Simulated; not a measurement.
# GaAs (P6_3mc): settings compared

The runs below take GaAs through band structure, with PBE, r2SCAN0.

Program: an electronic-structure code. These are calculated values, not measurements. Logs are shortened: lines on timing, memory, paths and dates and some standing lists are left out, and cuts for length are marked.

**1. The crystal as given**

The structure is hexagonal, space group P6_3mc (No. 186). Conventional cell: a = 3.994 Å, b = 3.994 Å, c = 6.586 Å, α = 90.00°, β = 90.00°, γ = 120.00°. As (site symmetry 3m) is surrounded by 4 Ga at 2.45 to 2.46 Å. Ga (site symmetry 3m) has 4 As at 2.45 to 2.46 Å as nearest neighbours.

Measurements of this composition are mostly on another form, of space group No. 216.

**2. Band structure, PBE**

input.yaml

```yaml
crystal:
  lattice:
    - [3.9935904432, 0.0, 0.0]
    - [-1.9967952216, 3.4585507761, 0.0]
    - [0.0, 0.0, 6.58610919]
  atoms:
    - { symbol: As, position: [0.6666666667, 0.3333333333, 0.8740159] }
    - { symbol: As, position: [0.3333333333, 0.6666666667, 0.3740159] }
    - { symbol: Ga, position: [0.6666666667, 0.3333333333, 0.4999841] }
    - { symbol: Ga, position: [0.3333333333, 0.6666666667, 0.9999841] }
hamiltonian:
  xc: pbe
  pseudopotentials: { kind: paw, level: accurate }
kpoints:
  mp_grid: { grid: [8, 8, 4] }
  band_path:
    path:
      - [[0.0, 0.0, 0.0], [0.5, 0.0, 0.0], [0.3333333333, 0.3333333333, 0.0], [0.0, 0.0, 0.0], [0.0, 0.0, 0.5], [0.5, 0.0, 0.5], [0.3333333333, 0.3333333333, 0.5], [0.0, 0.0, 0.5]]
      - [[0.5, 0.0, 0.5], [0.5, 0.0, 0.0]]
      - [[0.3333333333, 0.3333333333, 0.0], [0.3333333333, 0.3333333333, 0.5]]
    npoints: 14
scf:
  occupations: { method: fermi_dirac, width: 0.05 }
  n_extra_bands: 10
output:
  forces: true
  stress: true
  eigenvalues: true
  fatbands: false
```

Potentials or basis: built-in PAW earlier set.

The run is started by

```bash
$ dft run input.yaml --threads 2 --pin off --max-ram 5120MiB --backend cpu --events-out ev --progress --plain --runs-dir out
```

Output:

```text
Warning: RAYON_NUM_THREADS=2 ignored (pool sized by the plan → 2); use --threads N
scf.n_extra_bands = 10 over 36 filled bands (N_el = 72.0): the run solves 46 bands
Engine: dft, aarch64-unknown-linux-gnu
Pseudopotentials: kind: paw, level: accurate
Pseudopotential: As, paw, valence charge 15, recommended cutoff 580 eV (normal), As.paw#accurate
Pseudopotential: Ga, paw, valence charge 21, recommended cutoff 1300 eV (high), Ga.paw
Functional definition: PBE
  parameter kappa = 0.804
  parameter beta = 0.06672455060314922
  exchange = pbe_x(kappa = kappa, mu = beta*pi^2/3)
  correlation = pbe_c(beta = beta)
Crystal: 4 atoms, lattice volume = 90.968 Å³
Basis set: ecut = 1300 eV, 9717 PW (Γ), exchange–correlation on 144×144×240 points (8 copies of the dense FFT grid, shifted against one another)
Bands: 46, of which v1, the nominal top of the filled ones, is band 36 counted from 1 (35 counted from 0)
Symmetry: 12 space group operations
Space group: P63mc (ITA 186), of the structure as read, at distance tolerance 4.5e-5 Å
k-points: 30 of 256 (time reversal used)
Non-local potential: As, projectors of the file, l = 0: 3, l = 1: 3, l = 2: 3, l = 3: 2, l = 4: 1
Non-local potential: Ga, projectors of the file, l = 0: 3, l = 1: 3, l = 2: 3, l = 3: 2
PAW form: soft (Blöchl's): semilocal exchange-correlation on the pseudo side does not see the compensation charge
PAW one-centre angular grid: As, 590 points (default); XC on 64 Gauss nodes
PAW one-centre angular grid: Ga, 590 points (default); XC on 64 Gauss nodes
Initial density: superposition of atomic densities (chi_scale 0.1, normalization cell, long waves kept (reshape's long-wave potential 0.00 eV rms))
Initial wavefunctions: pseudopotential atomic-orbital guess
Functional: x = pbe(κ = 0.804, μ = 0.2195149727645171), c = pbe(β = 0.06672455060314922)
SCF iter   1: F=—  HF=-26541.929850 eV  |F-HF|=—  |Δ(HF+E_count)|=         —  Δρ=4.58e-2  dr2=1.16e0  ethr=3.10e-3  ⟨swp⟩=6.3  Hψ=5413  notcnv=0  defer=6
preconditioner: auto → Resta (q_TF=auto, 2.624 Å⁻¹)  ε∞=2.9  [insulator: Δε(μ)=0.419 eV  Ē_g=16.822 eV  σ=0.050 eV  W_gap=0.97  n_scr=22 (ndim 8)  ℏωp=23.4 eV  f_vac=0.052  D(μ)=0.01/eV (n_scr^D=0)  ε∞_Penn≈2.9]
SCF iter   2: F=—  HF=-26541.774053 eV  |F-HF|=—  |Δ(HF+E_count)|=   1.56e-1  Δρ=2.04e-2  dr2=3.03e-1  ethr=1.61e-3  ⟨swp⟩=3.0  Hψ=2543  notcnv=0  defer=95
SCF iter   3: F=—  HF=-26541.756924 eV  |F-HF|=—  |Δ(HF+E_count)|=   1.71e-2  Δρ=1.15e-2  dr2=7.92e-2  ethr=4.22e-4  ⟨swp⟩=3.0  Hψ=2195  notcnv=0  defer=95
SCF iter   4: F=—  HF=-26541.750024 eV  |F-HF|=—  |Δ(HF+E_count)|=   6.90e-3  Δρ=1.58e-3  dr2=2.30e-3  ethr=1.10e-4  ⟨swp⟩=3.0  Hψ=2180  notcnv=0  defer=95
SCF iter   5: F=—  HF=-26541.752145 eV  |F-HF|=—  |Δ(HF+E_count)|=   2.12e-3  Δρ=7.45e-4  dr2=4.96e-4  ethr=3.19e-6  ⟨swp⟩=2.0  Hψ=2141  notcnv=0  defer=95
SCF iter   6: F=—  HF=-26541.752846 eV  |F-HF|=—  |Δ(HF+E_count)|=   7.02e-4  Δρ=1.53e-4  dr2=1.92e-5  ethr=6.90e-7  ⟨swp⟩=2.0  Hψ=2101  notcnv=0  defer=95
SCF iter   7: F=—  HF=-26541.752864 eV  |F-HF|=—  |Δ(HF+E_count)|=   1.78e-5  Δρ=3.02e-5  dr2=9.30e-7  ethr=2.66e-8  ⟨swp⟩=2.0  Hψ=1563  notcnv=0  defer=95
SCF iter   8: F=-26541.752867 eV  HF=-26541.752867 eV  |F-HF|=6.93e-8  |Δ(HF+E_count)|=   3.31e-6  Δρ=6.04e-6  dr2=3.41e-8  ethr=1.39e-10  ⟨swp⟩=12.8  Hψ=7860  notcnv=0
SCF 1 converged in 8 iterations: F = -26541.752867 eV  dr2 = 3.41e-8
NSCF: frozen V_eff on 129 k-points
SCF converged after 8 iterations
Free energy (F): -26541.752867 eV
Harris-Foulkes:  -26541.752867 eV  (|F-HF|=6.93e-8)
Internal energy: -26541.752809 eV  (E = F + TS)
E sigma→0 (E₀):  -26541.752838 eV
Entropy (-TS):   -0.000059 eV (-0.015 meV/atom)
Fermi energy:    8.875612 eV
--- Per-component energies (eV) ---
  E_band       = -2174.270026
  E_kinetic    = 1951.319619
  E_local      = -25301.142363  (includes V_loc(G=0)·N_el)
  E_nonlocal   = 4917.575290
  E_hartree    = 9596.661911
  E_xc         = -892.488074
  E_vxc        = -604.686327  (∫ρ·V_xc dr)
  E_paw        = -7781.760520  (= ΣΔE_a, less E_core_relax)
  E_vpaw       = -2330.666296  (= ΣTr[D̂ρ^β], less what the cores' own moments, if any, meet on the grid)
  E_core_relax = -0.000148  (the energy of the cores' relaxation)
  E_aug_tail   = 0.000093  (compensation charges beyond the density's cutoff)
  E_ewald      = -9031.918616
  E_smearing   = -0.000059  (= −TS)
  E_closure    = 0.000000  (closes the sum)
  Σ components = -26541.752867   (vs F -26541.752867, Δ=0.00e0)
--- Forces (eV/Å), atoms counted from 1 ---
  atom   1  As    -0.00000000     0.00000000    -0.01401976
  atom   2  As     0.00000000    -0.00000000    -0.01401976
  atom   3  Ga    -0.00000000     0.00000000     0.01402266
  atom   4  Ga     0.00000000    -0.00000000     0.01402266
  max |Σ_I F_I| component: 5.81e-6 eV/Å
--- Stress (GPa, compression-positive) ---
        2.786736       0.000000       0.000000
       -0.000000       2.786736       0.000000
        0.000000      -0.000000       2.669901
  P = ⅓ Tr σ = 2.7478 GPa (27.478 kbar)
--- Band table (eV; the first three rows and the last of 30) ---
  k-point 0: bands = ["-135.0832", "-135.0832", "-85.8134", "-85.8134", "-85.8117", "-85.8117", "-85.8117", "-85.8117", "-26.6071", "-26.6070", "-26.6043", "-26.6043", "-26.6038", "-26.6038", "-26.5957", "-26.5957", "-26.5952", "-26.5952", "-6.3273", "-6.2488", "-6.2457", "-6.2457", "-6.2332", "-6.2332", "-6.1785", "-6.1785", "-6.1663", "-6.1663", "-4.1645", "-2.4380", "1.9194", "7.3751", "7.3751", "8.4364", "8.6194", "8.6194", "9.0937", "9.3319", "12.1120", "12.1120", "12.4767", "14.0132", "14.0132", "15.9012", "16.6639", "16.6639"]
  k-point 1: bands = ["-135.0832", "-135.0832", "-85.8134", "-85.8134", "-85.8117", "-85.8117", "-85.8117", "-85.8117", "-26.6071", "-26.6070", "-26.6042", "-26.6042", "-26.6039", "-26.6039", "-26.5957", "-26.5957", "-26.5952", "-26.5952", "-6.3167", "-6.2615", "-6.2443", "-6.2443", "-6.2354", "-6.2354", "-6.1764", "-6.1764", "-6.1678", "-6.1678", "-3.9859", "-2.8171", "2.6531", "6.4903", "7.5202", "7.5202", "8.3846", "8.3846", "9.5266", "10.3755", "12.3457", "12.3457", "12.6043", "13.6317", "13.6317", "16.3253", "16.5290", "17.2332"]
  k-point 2: bands = ["-135.0832", "-135.0832", "-85.8134", "-85.8134", "-85.8117", "-85.8117", "-85.8117", "-85.8117", "-26.6070", "-26.6070", "-26.6041", "-26.6041", "-26.6041", "-26.6041", "-26.5955", "-26.5955", "-26.5955", "-26.5955", "-6.2901", "-6.2901", "-6.2402", "-6.2402", "-6.2402", "-6.2402", "-6.1717", "-6.1717", "-6.1717", "-6.1717", "-3.4860", "-3.4860", "4.3593", "4.3593", "7.9108", "7.9108", "7.9108", "7.9108", "10.0590", "10.0590", "12.9257", "12.9257", "12.9257", "12.9257", "14.4029", "14.4029", "17.1575", "17.1575"]
  k-point 29: bands = ["-135.0832", "-135.0832", "-85.8134", "-85.8134", "-85.8117", "-85.8117", "-85.8117", "-85.8117", "-26.6064", "-26.6064", "-26.6040", "-26.6040", "-26.6037", "-26.6037", "-26.5953", "-26.5953", "-26.5949", "-26.5949", "-6.3410", "-6.3410", "-6.2186", "-6.2186", "-6.2170", "-6.2170", "-6.1777", "-6.1777", "-6.1719", "-6.1719", "-1.8851", "-1.8851", "1.9170", "1.9170", "4.9448", "4.9448", "6.8333", "6.8333", "10.6561", "10.6561", "13.4102", "13.4102", "14.1143", "14.1143", "16.3752", "16.3752", "17.4256", "17.4256"]
```

It took 1.7 min on 2 threads of Arm Neoverse V1, shared host; peak memory 2 GiB.

Results:

| Quantity | Value |
| --- | --- |
| Free energy | -26541.7529 eV |
| Pressure | 2.7 GPa |
| Largest force | 0.014 eV/Å |
| Band gap on the k mesh | 0.47 eV, direct |
| Band gap along the path | 0.47 eV, direct |

Forces in eV/Å, atoms in the order of the input:
```
As   0.000  0.000 -0.014
As   0.000  0.000 -0.014
Ga   0.000  0.000  0.014
Ga   0.000  0.000  0.014
```

Stress tensor (GPa, compression positive):
```
2.79 0.00 0.00
0.00 2.79 0.00
0.00 0.00 2.67
```

Levels at the corners of the path, in eV from the valence-band top:
| point | band 33 | band 34 | band 35 | band 36 | band 37 | band 38 | band 39 | band 40 |
| --- | --- | --- | --- | --- | --- | --- | --- | --- |
| Γ | -1.24 | -0.18 | 0.00 | 0.00 | 0.47 | 0.71 | 3.49 | 3.49 |
| M | -4.11 | -2.71 | -2.41 | -1.22 | 1.33 | 2.30 | 3.79 | 4.56 |
| K | -4.53 | -3.06 | -3.06 | -2.82 | 2.23 | 4.71 | 4.71 | 6.30 |
| Γ | -1.24 | -0.18 | 0.00 | 0.00 | 0.47 | 0.71 | 3.49 | 3.49 |
| A | -0.71 | -0.71 | -0.71 | -0.71 | 1.44 | 1.44 | 4.31 | 4.31 |
| L | -2.21 | -2.21 | -2.09 | -2.09 | 1.29 | 1.29 | 2.93 | 2.93 |
| H | -3.84 | -3.84 | -1.75 | -1.75 | 2.05 | 2.05 | 4.74 | 4.74 |
| A | -0.71 | -0.71 | -0.71 | -0.71 | 1.44 | 1.44 | 4.31 | 4.31 |
| L | -2.21 | -2.21 | -2.09 | -2.09 | 1.29 | 1.29 | 2.93 | 2.93 |
| M | -4.11 | -2.71 | -2.41 | -1.22 | 1.33 | 2.30 | 3.79 | 4.56 |
| K | -4.53 | -3.06 | -3.06 | -2.82 | 2.23 | 4.71 | 4.71 | 6.30 |
| H | -3.84 | -3.84 | -1.75 | -1.75 | 2.05 | 2.05 | 4.74 | 4.74 |

**3. Band structure, PBE**

input.yaml: that of step 2 with these lines changed.

```diff
@@ -12,3 +12,3 @@
   xc: pbe
-  pseudopotentials: { kind: paw, level: accurate }
+  pseudopotentials: { kind: nc, accuracy: stringent }
 kpoints:
```

Potentials or basis: PseudoDojo stringent (PBE files).

The run is started by

```bash
$ dft run input.yaml --threads 2 --pin off --max-ram 5120MiB --backend cpu --events-out ev --progress --plain --runs-dir out
```

Wall time 2.1 min (2 threads of Arm Neoverse V1, shared host); peak memory 2.1 GiB.

It converged, with:

* Free energy: -30128.9159 eV
* Pressure: 2.8 GPa
* Largest force: 0.014 eV/Å
* Band gap on the k mesh: 0.47 eV, direct
* Band gap along the path: 0.47 eV, direct

Forces in eV/Å, atoms in the order of the input:
```
As   0.000  0.000 -0.014
As   0.000  0.000 -0.014
Ga   0.000  0.000  0.014
Ga   0.000  0.000  0.014
```

Stress tensor (GPa, compression positive):
```
2.80 0.00 0.00
0.00 2.80 0.00
0.00 0.00 2.68
```

Levels at the corners of the path, in eV from the valence-band top:
| point | band 42 | band 43 | band 44 | band 45 | band 46 | band 47 |
| --- | --- | --- | --- | --- | --- | --- |
| Γ | -0.18 | 0.00 | 0.00 | 0.47 | 0.71 | 3.49 |
| M | -2.71 | -2.41 | -1.22 | 1.33 | 2.30 | 3.79 |
| K | -3.06 | -3.06 | -2.82 | 2.23 | 4.71 | 4.71 |
| Γ | -0.18 | 0.00 | 0.00 | 0.47 | 0.71 | 3.49 |
| A | -0.71 | -0.71 | -0.71 | 1.44 | 1.44 | 4.31 |
| L | -2.21 | -2.09 | -2.09 | 1.29 | 1.29 | 2.93 |
| H | -3.84 | -1.75 | -1.75 | 2.05 | 2.05 | 4.74 |
| A | -0.71 | -0.71 | -0.71 | 1.44 | 1.44 | 4.31 |
| L | -2.21 | -2.09 | -2.09 | 1.29 | 1.29 | 2.93 |
| M | -2.71 | -2.41 | -1.22 | 1.33 | 2.30 | 3.79 |
| K | -3.06 | -3.06 | -2.82 | 2.23 | 4.71 | 4.71 |
| H | -3.84 | -1.75 | -1.75 | 2.05 | 2.05 | 4.74 |

[end of part 1 of 2]
